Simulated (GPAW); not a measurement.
SrFeO3:

```
Sr Fe O
1.0
     3.82881    0.00000    0.00000
     0.00000    3.82881    0.00000
     0.00000    0.00000    3.82881
Sr Fe O
1 1 3
Direct
  0.00000 0.00000 0.00000
  0.50000 0.50000 0.50000
  0.50000 0.50000 0.00000
  0.50000 0.00000 0.50000
  0.00000 0.50000 0.50000
```

The cell is a database's computed one.

Base run:

* Program: GPAW 26.7.0
* Functional: PBEsol
* Potentials or basis: PAW data sets generated in the run's folder for this functional
* Cutoff: 800 eV
* Basis: pw
* k mesh: 5 × 5 × 5
* Occupations: fermi-dirac, width 0.05 eV
* Spin: collinear spin, ferromagnetic start
* Starting moments: [0.0, 3.0, 0.0, 0.0, 0.0] μB

Its results: band gap on the k mesh none (metal or under the smearing width); pressure -4.7 GPa; net moment 3.10 μB per cell; site moments Sr +0.01; Fe +2.60; O +0.09 μB.

Problem. The run is repeated on the same cell with these changes: hubbard terms from none to Fe d U = 8 eV. What comes out?

Solution. Band gap on the k mesh none (metal or under the smearing width); pressure 10.2 GPa; net moment 4.42 μB per cell; site moments Sr +0.00; Fe +4.18; O +0.04 μB.

Caveats: a cell with one magnetic atom can't hold antiferromagnetic order, which such compounds often take; semilocal functionals often make such compounds metallic where correlation or magnetic order opens a gap, which also shifts bond lengths (some runs).

Wall time of the runs with 5 atoms in the input: PBEsol single point, 39 s; PBEsol+U single point, 42 s. They ran on one thread of Arm Neoverse V2. Each time covers all that its run computed. The hosts were shared with other jobs.
